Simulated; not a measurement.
Charge transition levels of the B interstitial in WS$_{2}$, term by term

These are results of DFT PBE, scalar-relativistic, plane waves, PAW, not measurements. (420 eV cutoff, 2×2×2 k-mesh, shifted by half a step, Gaussian smearing of 0.01 eV, collinear spin in charge 0, +2 alone)

Host crystal, relaxed:

```cif
data_structure
_symmetry_space_group_name_H-M 'P 1'
_symmetry_Int_Tables_number 1
_cell_length_a 7.6977
_cell_length_b 7.6977
_cell_length_c 7.6977
_cell_angle_alpha 23.900
_cell_angle_beta 23.900
_cell_angle_gamma 23.900
_cell_volume 65.78
loop_
_atom_site_label
_atom_site_type_symbol
_atom_site_fract_x
_atom_site_fract_y
_atom_site_fract_z
_atom_site_occupancy
W1 W 0.00068 0.00068 0.00068 1
S1 S 0.40407 0.40407 0.40407 1
S2 S 0.26395 0.26395 0.26395 1
```

The B interstitial was set at (0.812, 0.844, 0.844) of the host cell, in a supercell of 48 sites (1052 Å³), relaxed at fixed cell in each charge q. In charges +3, +2, +1, 0 some atom moved by up to 2.3 Å, so the relaxed defect can differ in kind from the start: near the site, 2 S at 2.81 Å, 1 S at 2.82 Å, 3 S at 2.87 Å became 3 S at 1.88 Å, 3 W at 2.37 Å (charge +3); 3 S at 1.87 Å, 3 W at 2.43 Å (charge +2); 3 S at 1.85 Å, 3 W at 2.49 Å (charge +1); 1 S at 2.14 Å, 2 S at 2.15 Å, 2 W at 3.39 Å, 1 W at 3.40 Å (charge 0). The host's Kohn–Sham gap is 1.64 eV and its static dielectric constant 8.8 (mean). For each charge: the supercell's free energy over the neutral one with q electrons exchanged at the valence band top, F(q) − F(0) + qE_v; the image-charge term; and the term that aligns the potential far from the defect with the host's.

Spin-orbit coupling is left out, which matters for the bands and energies of heavy elements.

| q | F(q) − F(0) + qE_v (eV) | image charge (eV) | alignment (eV) |
| --- | --- | --- | --- |
| +3 | -3.788 | 2.390 | -0.632 |
| +2 | -3.002 | 1.062 | 0.076 |
| +1 | -2.052 | 0.266 | 0.179 |
| 0 | 0.000 | 0.000 | 0.000 |

Question: Add the terms and find the levels between neighbouring charges, ε(q/q′) = [A(q′) − A(q)]/(q − q′), with and without the two corrections.

Answer: A(q): -2.030 eV for +3, -1.864 eV for +2, -1.607 eV for +1, 0.000 eV for 0.
```
  level corrected (eV over E_v) uncorrected (eV)
(+3/+2)                     0.17              0.79
(+2/+1)                     0.26              0.95
 (+1/0)                     1.61              2.05
```

As a check, a point charge in a simple cubic cell of this volume has q²αe²/(2εL) = 0.228 q² eV (e² = 14.40 eV Å, α = 2.837, L = 10.17 Å); the shape of the real cell and the anisotropy of ε can change it somewhat. The term grows as q², so it pushes donor levels down and acceptor levels up. The program doubts the alignment for q = +3, +2, +1, so levels beside it are uncertain by about that term.

Question: Which of these charges is lowest with the Fermi level at the valence band top, at mid-gap and at the conduction band bottom?

Answer: The line A(q) + qE_F that lies lowest gives the charge: +3 at E_F = 0.00 eV, +1 at E_F = 0.82 eV, 0 at E_F = 1.64 eV. Without the alignment that the program doubts, the level (+3/+2) would lie at -0.54 eV, outside the gap, so these runs don't decide whether the defect changes charge there. Without the alignment that the program doubts, the level (+1/0) would lie at 1.79 eV, outside the gap, so these runs don't decide whether the defect changes charge there. Charges beyond those computed could lie lower near the band edges.

Question: The neutral defect forms at 5.34 eV with atoms taken from and returned to the elements. What are the formation energies at those three Fermi levels, and what share of sites would hold the defect at 1200 K with E_F at mid-gap, if the host still stood at that temperature?

Answer: E_f = E_f(0) + A(q) + qE_F = 3.31, 4.55, 5.34 eV. In the dilute limit the share is exp(−E_f/k_BT) = exp(−4.547/0.1034) = 8.0×10⁻²⁰, leaving out degeneracy and vibrational entropy. This is the B-rich limit; a poorer supply of B, or a competing compound of it, raises E_f. The small cell and the narrow Kohn–Sham gap leave errors of tenths of an eV or more, which change the share by orders of magnitude.

Run times: 7 of the runs behind this needed 0.82 s to 2.2 min of wall time each (median 25 s), on 1 to 10 threads of various AMD EPYC and Intel Xeon processors (where recorded). For example: PBE single point (48 atoms), 14 s on 4 threads; PBE relaxation (3 runs, 49 atoms), 51 s to 2.2 min each on 4 threads. Launch command of the longest: `dft run input.yaml --threads 4 --pin off --max-ram 10240MiB --backend cpu --events-out ev --progress --plain --runs-dir out`. The times give a sense of scale, and aren't a controlled comparison. Some machines were shared, so the times are rough. The program was a development build.
